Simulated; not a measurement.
input.yaml

```yaml
crystal:
  lattice:
    - [3.8417168293, 0.0, 0.0]
    - [0.0, 3.8417168293, 0.0]
    - [0.0, 0.0, 30.2988978484]
  atoms:
    - { symbol: Si, position: [0.0, 0.5, 0.2475337564] }
    - { symbol: Si, position: [0.0, 0.0, 0.2923621861] }
    - { symbol: Si, position: [0.5, 0.0, 0.3371906157] }
    - { symbol: Si, position: [0.5, 0.5, 0.3820190454] }
    - { symbol: Si, position: [0.0, 0.5, 0.426847475] }
    - { symbol: Si, position: [0.0, 0.0, 0.4716759047] }
    - { symbol: Tl, position: [0.5, 0.5, 0.4934588752] }
    - { symbol: Tl, position: [0.0, 0.0, 0.5582107173] }
    - { symbol: Tl, position: [0.5, 0.5, 0.6229625594] }
    - { symbol: Tl, position: [0.0, 0.0, 0.6877144015] }
    - { symbol: Tl, position: [0.5, 0.5, 0.7524662436] }
basis:
  ecutwfc: 420
kpoints:
  mp_grid: { grid: [9, 9, 1] }
hamiltonian:
  xc: pbesol
scf:
  occupations: { method: gaussian, width: 0.1 }
output:
  forces: true
  eigenvalues: true
  populations: true
  write_density: true
  write_potential: true
  elf: true
  volumetric_format: npy
relax:
  adjacent_minimum: "off"
  f_tol: 0.03
  max_steps: 70
efield:
  axis: 3
  dipole_correction: true
  ramp_width: 0.04
```

Launched with
```bash
dft run input.yaml --threads 4 --pin off --max-ram 10240MiB --backend cpu --events-out ev --progress --plain --runs-dir out
```

Computed with an electronic-structure code, DFT PBEsol, scalar-relativistic, plane waves, PAW.

From the run's log, abridged:

```
Pseudopotentials: kind: paw
Pseudopotential: Si, paw, valence charge 4, recommended cutoff 420 eV (normal)
Pseudopotential: Tl, paw, valence charge 13, recommended cutoff 420 eV (normal)
Functional definition: PBEsol
Crystal: 11 atoms, lattice volume = 447.175 Å³
Basis set: ecut = 420 eV, 8781 PW (Γ), exchange–correlation on 54×54×432 points (8 copies of the dense FFT grid, shifted against one another)
Bands: 56, of which v1, the nominal top of the filled ones, is band 45 counted from 1 (44 counted from 0)
Symmetry: 4 space group operations
Space group: Pmm2 (ITA 25), of the structure as read, at distance tolerance 7.6e-5 Å
k-points: 25 of 81
Initial density: superposition of atomic densities (neutral atoms: chi_scale 0, normalization atom), corrected by the library's trained network
Initial wavefunctions: pseudopotential atomic-orbital guess
Functional: x = pbesol(κ = 0.804, μ = 0.12345679), c = pbesol(β = 0.046)
SCF iter   1: F=—  HF=-60203.086020 eV  |F-HF|=—  |Δ(HF+E_count)|=         —  Δρ=3.48e-3  dr2=2.68e0  ethr=1.77e-3  p=0.129 e·Å  D=5.24e-2 V/Å  ΔV_dip=-1.59 eV  dr2_dipole=2.47e0  V_vac-E_F(+/−)=3.67/5.26 eV  ⟨swp⟩=8.5  Hψ=6877  notcnv=0
efield: sawtooth ramp at fractional position 0.9800 (placed from the atoms, in the widest stretch of the axis that holds none; the zero of the levels goes with the place), width 0.0400; the density the first Hamiltonian is built on has a dipole p = 0.129 e·Å; the dipole correction subtracts the counter field D = 5.24e-2 V/Å, which shifts the + side's vacuum level by -1.59 eV against the − side's; the planar-averaged density in the ramp window peaks in size at 3.4e-5 e/Å³
SCF iter   2: F=—  HF=-60203.037069 eV  |F-HF|=—  |Δ(HF+E_count)|=   4.90e-2  Δρ=1.87e-3  dr2=4.58e-1  ethr=1.77e-3  p=0.171 e·Å  D=6.90e-2 V/Å  ΔV_dip=-2.09 eV  dr2_dipole=3.49e-1  V_vac-E_F(+/−)=3.43/5.52 eV  ⟨swp⟩=1.1  Hψ=1627  notcnv=0  defer=17
SCF iter   3: F=—  HF=-60203.028635 eV  |F-HF|=—  |Δ(HF+E_count)|=   8.43e-3  Δρ=3.27e-4  dr2=7.58e-3  ethr=5.15e-4  p=0.161 e·Å  D=6.51e-2 V/Å  ΔV_dip=-1.97 eV  dr2_dipole=4.10e-3  V_vac-E_F(+/−)=3.48/5.46 eV  ⟨swp⟩=1.0  Hψ=1282  notcnv=0  defer=53
SCF iter   4: F=—  HF=-60203.028628 eV  |F-HF|=—  |Δ(HF+E_count)|=   6.87e-6  Δρ=1.84e-4  dr2=3.21e-4  ethr=8.52e-6  p=0.164 e·Å  D=6.62e-2 V/Å  ΔV_dip=-2.01 eV  dr2_dipole=1.04e-4  V_vac-E_F(+/−)=3.46/5.47 eV  ⟨swp⟩=2.1  Hψ=1690  notcnv=0  defer=45
SCF iter   5: F=—  HF=-60203.028592 eV  |F-HF|=—  |Δ(HF+E_count)|=   3.55e-5  Δρ=6.81e-5  dr2=1.78e-4  ethr=3.61e-7  p=0.164 e·Å  D=6.62e-2 V/Å  ΔV_dip=-2.00 eV  dr2_dipole=1.01e-4  V_vac-E_F(+/−)=3.46/5.46 eV  ⟨swp⟩=2.0  Hψ=2395  notcnv=0  defer=45
SCF iter   6: F=-60203.028566 eV  HF=-60203.028586 eV  |F-HF|=2.09e-5  |Δ(HF+E_count)|=   5.95e-6  Δρ=2.56e-5  dr2=1.86e-5  ethr=2.53e-8  p=0.164 e·Å  D=6.62e-2 V/Å  ΔV_dip=-2.01 eV  dr2_dipole=4.66e-6  V_vac-E_F(+/−)=3.46/5.46 eV  ⟨swp⟩=21.5  Hψ=15427  notcnv=0
SCF 1 converged in 6 iterations: F = -60203.028566 eV  dr2 = 1.86e-5
relax step   1: F+E_penalty+E_count = -60203.02856555 eV  Δ(F+E_penalty+E_count) = +0.000e0 eV  max|allowed force component| = 1.631e0 eV/Å  Δτ_max = 0.0000 Å  (6 SCF iters, dr2 threshold 2.25e-5 eV, accepted)
Initial density: handed on by an earlier stage of this run
Initial wavefunctions: those handed on with the density
SCF iter   1: F=—  HF=-60203.530914 eV  |F-HF|=—  |Δ(HF+E_count)|=         —  Δρ=3.65e-3  dr2=1.30e-1  ethr=1.54e-4  p=0.164 e·Å  D=6.62e-2 V/Å  ΔV_dip=-2.01 eV  dr2_dipole=6.10e-2  V_vac-E_F(+/−)=3.46/5.46 eV  ⟨swp⟩=1.4  Hψ=5826  notcnv=0  defer=103
efield: sawtooth ramp at fractional position 0.9800 (handed on by an earlier solve), width 0.0400; the density the first Hamiltonian is built on has a dipole p = 0.164 e·Å; the dipole correction subtracts the counter field D = 6.62e-2 V/Å, which shifts the + side's vacuum level by -2.01 eV against the − side's; the planar-averaged density in the ramp window peaks in size at 4.4e-7 e/Å³
SCF iter   2: F=—  HF=-60203.519011 eV  |F-HF|=—  |Δ(HF+E_count)|=   1.19e-2  Δρ=1.01e-3  dr2=1.63e-2  ethr=1.46e-4  p=0.157 e·Å  D=6.37e-2 V/Å  ΔV_dip=-1.93 eV  dr2_dipole=8.76e-3  V_vac-E_F(+/−)=3.51/5.44 eV  ⟨swp⟩=2.6  Hψ=2272  notcnv=0  defer=103
SCF iter   3: F=—  HF=-60203.517888 eV  |F-HF|=—  |Δ(HF+E_count)|=   1.12e-3  Δρ=6.45e-4  dr2=3.82e-3  ethr=1.83e-5  p=0.156 e·Å  D=6.32e-2 V/Å  ΔV_dip=-1.92 eV  dr2_dipole=5.99e-4  V_vac-E_F(+/−)=3.52/5.44 eV  ⟨swp⟩=2.0  Hψ=2445  notcnv=0  defer=104
SCF iter   4: F=—  HF=-60203.517017 eV  |F-HF|=—  |Δ(HF+E_count)|=   8.71e-4  Δρ=1.16e-4  dr2=2.54e-4  ethr=4.29e-6  p=0.156 e·Å  D=6.31e-2 V/Å  ΔV_dip=-1.91 eV  dr2_dipole=2.42e-5  V_vac-E_F(+/−)=3.53/5.44 eV  ⟨swp⟩=2.0  Hψ=2450  notcnv=0  defer=105
SCF iter   5: F=-60203.516976 eV  HF=-60203.516991 eV  |F-HF|=1.51e-5  |Δ(HF+E_count)|=   2.61e-5  Δρ=4.24e-5  dr2=1.83e-5  ethr=1.12e-7  p=0.156 e·Å  D=6.30e-2 V/Å  ΔV_dip=-1.91 eV  dr2_dipole=1.48e-6  V_vac-E_F(+/−)=3.53/5.44 eV  ⟨swp⟩=20.3  Hψ=16150  notcnv=0
SCF 2 converged in 5 iterations: F = -60203.516976 eV  dr2 = 1.83e-5
relax step   2: F+E_penalty+E_count = -60203.51697562 eV  Δ(F+E_penalty+E_count) = -4.884e-1 eV  max|allowed force component| = 7.345e-1 eV/Å  Δτ_max = 0.1949 Å  (5 SCF iters, dr2 threshold 1.00e-4 eV, accepted)
SCF iter   1: F=—  HF=-60203.882543 eV  |F-HF|=—  |Δ(HF+E_count)|=         —  Δρ=7.17e-3  dr2=4.73e-1  ethr=5.33e-4  p=0.156 e·Å  D=6.30e-2 V/Å  ΔV_dip=-1.91 eV  dr2_dipole=2.31e-2  V_vac-E_F(+/−)=3.54/5.45 eV  ⟨swp⟩=1.0  Hψ=6153  notcnv=0  defer=99
efield: sawtooth ramp at fractional position 0.9800 (handed on by an earlier solve), width 0.0400; the density the first Hamiltonian is built on has a dipole p = 0.156 e·Å; the dipole correction subtracts the counter field D = 6.30e-2 V/Å, which shifts the + side's vacuum level by -1.91 eV against the − side's; the planar-averaged density in the ramp window peaks in size at 6.1e-7 e/Å³
SCF iter   2: F=—  HF=-60203.845030 eV  |F-HF|=—  |Δ(HF+E_count)|=   3.75e-2  Δρ=2.05e-3  dr2=1.34e-1  ethr=5.31e-4  p=0.149 e·Å  D=6.02e-2 V/Å  ΔV_dip=-1.82 eV  dr2_dipole=1.05e-1  V_vac-E_F(+/−)=3.61/5.43 eV  ⟨swp⟩=2.4  Hψ=2056  notcnv=0  defer=99
SCF iter   3: F=—  HF=-60203.836229 eV  |F-HF|=—  |Δ(HF+E_count)|=   8.80e-3  Δρ=7.20e-4  dr2=7.48e-3  ethr=1.51e-4  p=0.148 e·Å  D=5.98e-2 V/Å  ΔV_dip=-1.81 eV  dr2_dipole=1.43e-5  V_vac-E_F(+/−)=3.63/5.44 eV  ⟨swp⟩=3.0  Hψ=2493  notcnv=0  defer=99
SCF iter   4: F=—  HF=-60203.835049 eV  |F-HF|=—  |Δ(HF+E_count)|=   1.18e-3  Δρ=2.59e-4  dr2=1.66e-3  ethr=8.40e-6  p=0.147 e·Å  D=5.95e-2 V/Å  ΔV_dip=-1.80 eV  dr2_dipole=6.70e-8  V_vac-E_F(+/−)=3.64/5.44 eV  ⟨swp⟩=2.1  Hψ=2503  notcnv=0  defer=106
SCF iter   5: F=—  HF=-60203.834907 eV  |F-HF|=—  |Δ(HF+E_count)|=   1.42e-4  Δρ=9.11e-5  dr2=2.35e-4  ethr=1.87e-6  p=0.147 e·Å  D=5.95e-2 V/Å  ΔV_dip=-1.80 eV  dr2_dipole=2.46e-5  V_vac-E_F(+/−)=3.64/5.44 eV  ⟨swp⟩=2.0  Hψ=2396  notcnv=0  defer=106
   ...
SCF iter   2: F=—  HF=-60203.937095 eV  |F-HF|=—  |Δ(HF+E_count)|=   7.27e-3  Δρ=1.03e-3  dr2=2.82e-2  ethr=1.19e-4  p=0.144 e·Å  D=5.84e-2 V/Å  ΔV_dip=-1.77 eV  dr2_dipole=1.76e-2  V_vac-E_F(+/−)=3.71/5.48 eV  ⟨swp⟩=2.2  Hψ=2691  notcnv=0  defer=101
SCF iter   3: F=—  HF=-60203.934917 eV  |F-HF|=—  |Δ(HF+E_count)|=   2.18e-3  Δρ=3.92e-4  dr2=1.18e-3  ethr=3.17e-5  p=0.144 e·Å  D=5.85e-2 V/Å  ΔV_dip=-1.77 eV  dr2_dipole=1.84e-6  V_vac-E_F(+/−)=3.70/5.48 eV  ⟨swp⟩=2.2  Hψ=2302  notcnv=0  defer=101
SCF iter   4: F=—  HF=-60203.934488 eV  |F-HF|=—  |Δ(HF+E_count)|=   4.29e-4  Δρ=1.73e-4  dr2=4.58e-4  ethr=1.33e-6  p=0.145 e·Å  D=5.86e-2 V/Å  ΔV_dip=-1.78 eV  dr2_dipole=7.65e-5  V_vac-E_F(+/−)=3.70/5.48 eV  ⟨swp⟩=2.0  Hψ=2398  notcnv=0  defer=101
SCF iter   5: F=—  HF=-60203.934430 eV  |F-HF|=—  |Δ(HF+E_count)|=   5.84e-5  Δρ=6.96e-5  dr2=8.79e-5  ethr=5.15e-7  p=0.145 e·Å  D=5.87e-2 V/Å  ΔV_dip=-1.78 eV  dr2_dipole=1.27e-5  V_vac-E_F(+/−)=3.70/5.48 eV  ⟨swp⟩=2.2  Hψ=2231  notcnv=0  defer=101
SCF iter   6: F=—  HF=-60203.934421 eV  |F-HF|=—  |Δ(HF+E_count)|=   9.13e-6  Δρ=2.23e-5  dr2=1.05e-5  ethr=9.87e-8  p=0.145 e·Å  D=5.87e-2 V/Å  ΔV_dip=-1.78 eV  dr2_dipole=4.01e-7  V_vac-E_F(+/−)=3.70/5.48 eV  ⟨swp⟩=2.4  Hψ=2380  notcnv=0  defer=100
SCF iter   7: F=—  HF=-60203.934420 eV  |F-HF|=—  |Δ(HF+E_count)|=   1.07e-6  Δρ=8.65e-6  dr2=2.35e-6  ethr=1.18e-8  p=0.145 e·Å  D=5.88e-2 V/Å  ΔV_dip=-1.78 eV  dr2_dipole=3.99e-7  V_vac-E_F(+/−)=3.70/5.48 eV  ⟨swp⟩=2.7  Hψ=2411  notcnv=0  defer=100
SCF iter   8: F=-60203.934419 eV  HF=-60203.934419 eV  |F-HF|=5.75e-8  |Δ(HF+E_count)|=   1.60e-7  Δρ=1.58e-6  dr2=5.43e-8  ethr=1.48e-9  p=0.145 e·Å  D=5.88e-2 V/Å  ΔV_dip=-1.78 eV  dr2_dipole=1.96e-8  V_vac-E_F(+/−)=3.70/5.48 eV  ⟨swp⟩=19.6  Hψ=12716  notcnv=0
SCF iter   9: F=-60203.934419 eV  HF=-60203.934419 eV  |F-HF|=2.76e-10  |Δ(HF+E_count)|=  3.27e-10  Δρ=5.80e-7  dr2=2.94e-9  ethr=6.10e-11  p=0.145 e·Å  D=5.88e-2 V/Å  ΔV_dip=-1.78 eV  dr2_dipole=1.62e-10  V_vac-E_F(+/−)=3.70/5.48 eV  ⟨swp⟩=7.7  Hψ=9291  notcnv=0
SCF iter  10: F=-60203.934419 eV  HF=-60203.934419 eV  |F-HF|=4.37e-11  |Δ(HF+E_count)|=   1.09e-9  Δρ=2.33e-7  dr2=4.70e-10  ethr=3.31e-12  p=0.145 e·Å  D=5.88e-2 V/Å  ΔV_dip=-1.78 eV  dr2_dipole=1.37e-14  V_vac-E_F(+/−)=3.70/5.48 eV  ⟨swp⟩=6.0  Hψ=8363  notcnv=0
SCF 5 converged in 10 iterations: F = -60203.934419 eV  dr2 = 4.70e-10
relax step   5: F+E_penalty+E_count = -60203.93441937 eV  Δ(F+E_penalty+E_count) = -1.192e-2 eV  max|allowed force component| = 1.151e-1 eV/Å  Δτ_max = 0.1489 Å  (10 SCF iters, dr2 threshold 1.31e-6 eV, accepted)
SCF iter   1: F=—  HF=-60203.940017 eV  |F-HF|=—  |Δ(HF+E_count)|=         —  Δρ=7.85e-4  dr2=1.21e-2  ethr=1.27e-4  p=0.145 e·Å  D=5.88e-2 V/Å  ΔV_dip=-1.78 eV  dr2_dipole=5.12e-3  V_vac-E_F(+/−)=3.70/5.48 eV  ⟨swp⟩=4.4  Hψ=3750  notcnv=0  defer=122
efield: sawtooth ramp at fractional position 0.9800 (handed on by an earlier solve), width 0.0400; the density the first Hamiltonian is built on has a dipole p = 0.145 e·Å; the dipole correction subtracts the counter field D = 5.88e-2 V/Å, which shifts the + side's vacuum level by -1.78 eV against the − side's; the planar-averaged density in the ramp window peaks in size at 1.2e-6 e/Å³
SCF iter   2: F=—  HF=-60203.939468 eV  |F-HF|=—  |Δ(HF+E_count)|=   5.50e-4  Δρ=2.14e-4  dr2=2.01e-3  ethr=1.36e-5  p=0.146 e·Å  D=5.92e-2 V/Å  ΔV_dip=-1.79 eV  dr2_dipole=1.80e-3  V_vac-E_F(+/−)=3.69/5.48 eV  ⟨swp⟩=1.1  Hψ=1630  notcnv=0  defer=122
SCF iter   3: F=—  HF=-60203.939360 eV  |F-HF|=—  |Δ(HF+E_count)|=   1.07e-4  Δρ=8.21e-5  dr2=1.30e-4  ethr=2.26e-6  p=0.146 e·Å  D=5.90e-2 V/Å  ΔV_dip=-1.79 eV  dr2_dipole=2.12e-5  V_vac-E_F(+/−)=3.69/5.48 eV  ⟨swp⟩=2.8  Hψ=2366  notcnv=0  defer=122
SCF iter   4: F=—  HF=-60203.939165 eV  |F-HF|=—  |Δ(HF+E_count)|=   1.95e-4  Δρ=3.94e-5  dr2=2.26e-5  ethr=1.46e-7  p=0.146 e·Å  D=5.91e-2 V/Å  ΔV_dip=-1.79 eV  dr2_dipole=3.04e-6  V_vac-E_F(+/−)=3.69/5.48 eV  ⟨swp⟩=2.0  Hψ=2379  notcnv=0  defer=122
SCF iter   5: F=—  HF=-60203.939162 eV  |F-HF|=—  |Δ(HF+E_count)|=   2.94e-6  Δρ=1.28e-5  dr2=2.89e-6  ethr=2.54e-8  p=0.146 e·Å  D=5.91e-2 V/Å  ΔV_dip=-1.79 eV  dr2_dipole=1.66e-7  V_vac-E_F(+/−)=3.69/5.48 eV  ⟨swp⟩=2.1  Hψ=2309  notcnv=0  defer=122
SCF iter   6: F=-60203.939161 eV  HF=-60203.939162 eV  |F-HF|=5.74e-7  |Δ(HF+E_count)|=   2.35e-7  Δρ=4.71e-6  dr2=5.74e-7  ethr=1.16e-9  p=0.146 e·Å  D=5.91e-2 V/Å  ΔV_dip=-1.79 eV  dr2_dipole=1.06e-7  V_vac-E_F(+/−)=3.69/5.48 eV  ⟨swp⟩=20.7  Hψ=13475  notcnv=0
SCF 6 converged in 6 iterations: F = -60203.939161 eV  dr2 = 5.74e-7
relax step   6: F+E_penalty+E_count = -60203.93916140 eV  Δ(F+E_penalty+E_count) = -4.742e-3 eV  max|allowed force component| = 1.942e-2 eV/Å  Δτ_max = 0.0539 Å  (6 SCF iters, dr2 threshold 1.03e-6 eV, accepted)
SCF iter   1: F=—  HF=-60203.939153 eV  |F-HF|=—  |Δ(HF+E_count)|=         —  Δρ=4.78e-6  dr2=5.91e-7  ethr=6.61e-10  p=0.146 e·Å  D=5.91e-2 V/Å  ΔV_dip=-1.79 eV  dr2_dipole=1.21e-7  V_vac-E_F(+/−)=3.69/5.48 eV  ⟨swp⟩=1.0  Hψ=3450  notcnv=0
efield: sawtooth ramp at fractional position 0.9800 (handed on by an earlier solve), width 0.0400; the density the first Hamiltonian is built on has a dipole p = 0.146 e·Å; the dipole correction subtracts the counter field D = 5.91e-2 V/Å, which shifts the + side's vacuum level by -1.79 eV against the − side's; the planar-averaged density in the ramp window peaks in size at 1.3e-6 e/Å³
SCF iter   2: F=—  HF=-60203.939162 eV  |F-HF|=—  |Δ(HF+E_count)|=   8.83e-6  Δρ=3.72e-6  dr2=2.05e-7  ethr=6.61e-10  p=0.146 e·Å  D=5.91e-2 V/Å  ΔV_dip=-1.79 eV  dr2_dipole=6.40e-9  V_vac-E_F(+/−)=3.69/5.48 eV  ⟨swp⟩=2.1  Hψ=2305  notcnv=0
SCF iter   3: F=-60203.939162 eV  HF=-60203.939162 eV  |F-HF|=7.24e-8  |Δ(HF+E_count)|=   1.82e-8  Δρ=1.91e-6  dr2=7.25e-8  ethr=1.12e-10  p=0.146 e·Å  D=5.91e-2 V/Å  ΔV_dip=-1.79 eV  dr2_dipole=1.22e-8  V_vac-E_F(+/−)=3.69/5.48 eV  ⟨swp⟩=10.9  Hψ=10528  notcnv=0
SCF 7 converged in 3 iterations: F = -60203.939162 eV  dr2 = 7.25e-8
relax step   7: F+E_penalty+E_count = -60203.93916189 eV  Δ(F+E_penalty+E_count) = -4.822e-7 eV  max|allowed force component| = 1.940e-2 eV/Å  Δτ_max = 0.0000 Å  (3 SCF iters, accepted)
WARN: The output density's exchange-correlation potential varies sharply where the density is thin. Do not read a vacuum level from v_tot or v_xc, or from such a field of the output density. On a cell that repeats whose density bears no net charge and no dipole along the vacuum's axis use v_es (v_loc + v_h of the components); under efield.dipole_correction with no amplitude use v_es + v_field, which holds any external_charges[].barrier, or the levels of the report's work_function block, which leave it out; under a non-zero efield.amplitude the vacuum is tilted and has no level; on a cell that repeats and bears such a dipole with no correction it is tilted too, and efield.dipole_correction wi ...
SCF converged after 3 iterations
Free energy (F): -60203.939162 eV
Harris-Foulkes:  -60203.939162 eV  (|F-HF|=7.24e-8)
Internal energy: -60203.913716 eV  (E = F + TS)
E sigma→0 (E₀):  -60203.926439 eV
Entropy (-TS):   -0.025446 eV (-2.313 meV/atom)
Fermi energy:    3.016802 eV
Dipole field:    D = 0.059235 V/Å  (p = 0.146385 e·Å, saw-weighted, corrected)
Work function:   Φ+ = 3.6916 eV   Φ− = 5.4864 eV
Levels:          The Fermi level and band energies are counted from a zero that moves with the ramp; work functions are not
--- Per-component energies (eV) ---
  E_band       = -475.355792
  E_kinetic    = 1901.201144
  E_local      = -59607.134435  (includes V_loc(G=0)·N_el)
  E_nonlocal   = 1751.886077
  E_hartree    = 28927.578441
  E_xc         = -1468.230158
  E_vxc        = -986.729984  (∫ρ·V_xc dr)
  E_paw        = -53078.686924  (= ΣΔE_a)
  E_vpaw       = -1380.223330  (= ΣTr[D̂ρ^β])
  E_aug_tail   = 0.000207  (compensation charges beyond the density's cutoff)
  E_efield     = 0.004336  (sawtooth field / dipole correction)
  E_vefield    = -9.576388  (∫n·V_field dr)
  E_ewald      = 21369.086907
  E_core_change = 0.380689  (= ΣΔE_core)
  E_smearing   = -0.025446  (= −TS)
--- Forces (eV/Å), atoms counted from 1 ---
  atom   1  Si     0.00000000     0.00000000    -0.01166148
  atom   2  Si     0.00000000     0.00000000     0.00069038
  atom   3  Si     0.00000000     0.00000000     0.00000425
  atom   4  Si     0.00000000     0.00000000    -0.00072332
  atom   5  Si     0.00000000     0.00000000     0.00438344
  atom   6  Si     0.00000000     0.00000000     0.01939798
  atom   7  Tl     0.00000000     0.00000000    -0.00878096
  atom   8  Tl     0.00000000     0.00000000    -0.00065572
  atom   9  Tl     0.00000000     0.00000000     0.00091947
  atom  10  Tl     0.00000000     0.00000000    -0.00114543
  atom  11  Tl     0.00000000     0.00000000    -0.00242545
--- Band table (eV; the first three rows and the last of 25) ---
  k-point 0: bands = ["-8.7333", "-8.7089", "-8.6102", "-8.5700", "-8.5478", "-8.5472", "-8.5292", "-8.5178", "-8.4588", "-8.4563", "-8.4527", "-8.3746", "-8.3450", "-8.3250", "-8.3118", "-8.2915", "-8.2394", "-8.1900", "-8.1759", "-8.1395", "-8.1286", "-8.1264", "-8.0787", "-7.9826", "-7.9800", "-7.9597", "-7.6193", "-6.6429", "-6.1737", "-5.2467", "-4.1730", "-3.0704", "-1.7638", "-0.3673", "0.5406", "0.5461", "0.6210", "1.3905", "1.7012", "2.4948", "2.5539", "3.6229", "3.6422", "3.7231", "4.0903", "4.2013", "4.6552", "4.9160", "5.0392", "5.3255", "5.3961", "5.4391", "5.5837", "6.4359", "6.5585", "6.5792"]
  k-point 1: bands = ["-8.7095", "-8.6826", "-8.5966", "-8.5575", "-8.5562", "-8.5489", "-8.5266", "-8.5094", "-8.4434", "-8.4393", "-8.4292", "-8.4200", "-8.3503", "-8.3221", "-8.2861", "-8.2746", "-8.2556", "-8.1784", "-8.1738", "-8.1457", "-8.1281", "-8.1071", "-8.0951", "-8.0094", "-7.9696", "-7.9548", "-7.5061", "-6.5075", "-6.0550", "-5.1090", "-4.0771", "-3.0416", "-1.7614", "-0.6478", "-0.1841", "0.3488", "0.7021", "1.0635", "1.5796", "1.7620", "2.9185", "3.1454", "3.6165", "3.7458", "3.9803", "4.3016", "4.8219", "4.9356", "5.1859", "5.3861", "5.5153", "5.6305", "5.9605", "6.3919", "6.6770", "6.6781"]
  k-point 2: bands = ["-8.6688", "-8.6149", "-8.6059", "-8.5941", "-8.5895", "-8.5615", "-8.5408", "-8.4570", "-8.4487", "-8.4443", "-8.4403", "-8.3490", "-8.2975", "-8.2924", "-8.2746", "-8.2402", "-8.2028", "-8.1908", "-8.1739", "-8.1468", "-8.0980", "-8.0885", "-8.0837", "-8.0518", "-7.9507", "-7.9342", "-7.1809", "-6.1107", "-5.7011", "-4.7060", "-3.9068", "-3.0353", "-1.8221", "-1.7889", "-0.7153", "-0.3894", "0.0360", "0.9355", "1.3034", "1.8833", "1.9132", "2.6690", "2.8259", "3.3954", "4.0289", "4.3341", "4.6792", "5.1272", "5.3715", "5.6023", "5.7696", "6.2127", "6.4909", "6.8490", "6.9783", "6.9883"]
  k-point 24: bands = ["-8.7237", "-8.7154", "-8.6770", "-8.6537", "-8.6182", "-8.6038", "-8.5510", "-8.5316", "-8.4546", "-8.4331", "-8.3909", "-8.2484", "-8.2109", "-8.1965", "-8.1731", "-8.1464", "-8.1454", "-8.1352", "-8.1256", "-8.1217", "-8.1132", "-8.1057", "-8.0651", "-7.9663", "-7.9420", "-5.3667", "-4.9156", "-4.5310", "-4.1041", "-3.7138", "-3.2896", "-2.3530", "-2.0869", "-1.7696", "-1.5200", "-1.3650", "-0.7885", "-0.4472", "-0.1560", "0.1026", "0.5130", "1.0126", "1.4030", "1.5340", "2.1438", "2.4252", "2.4681", "2.7269", "3.4362", "3.8276", "4.3185", "4.8236", "4.9576", "5.1531", "5.4820", "5.9264"]
--- Relaxed structure (7 steps of the walk, 7 accepted, 0 SCFs on fresh bases) ---
  F+E_penalty+E_count = -60203.93916189 eV   max|allowed force component| = 1.940e-2 eV/Å
  atoms:
    - { symbol: Si, position: [0.0, 0.50000000, 0.23396414] }
    - { symbol: Si, position: [0.0, 0.0, 0.27859901] }
    - { symbol: Si, position: [0.50000000, 0.0, 0.32350777] }
    - { symbol: Si, position: [0.50000000, 0.50000000, 0.36796404] }
    - { symbol: Si, position: [0.0, 0.50000000, 0.41368414] }
    - { symbol: Si, position: [0.0, 0.0, 0.46018904] }
    - { symbol: Tl, position: [0.50000000, 0.50000000, 0.50749207] }
    - { symbol: Tl, position: [0.0, 0.0, 0.57467965] }
    - { symbol: Tl, position: [0.50000000, 0.50000000, 0.64181391] }
    - { symbol: Tl, position: [0.0, 0.0, 0.70394955] }
    - { symbol: Tl, position: [0.50000000, 0.50000000, 0.76659840] }
--- Löwdin populations: 11 sites ---
  site symbol q [e]
     0     Si      3.9621
     1     Si      3.9753
     2     Si      3.9397
     3     Si      3.9446
     4     Si      3.9249
     5     Si      3.9798
     6     Tl     12.9966
     7     Tl     12.9727
     8     Tl     12.9765
     9     Tl     13.0395
    10     Tl     12.9178
  spilling = 0.004163 (of n_electrons = 89.000000)
```

The relaxation met its thresholds.

It took 64 s on 4 threads of Intel(R) Xeon(R) 6975P-C (Granite Rapids), with other jobs on the host, peak memory 1.2 GiB.

Spin–orbit coupling is left out, which can shift energies with elements as heavy as these.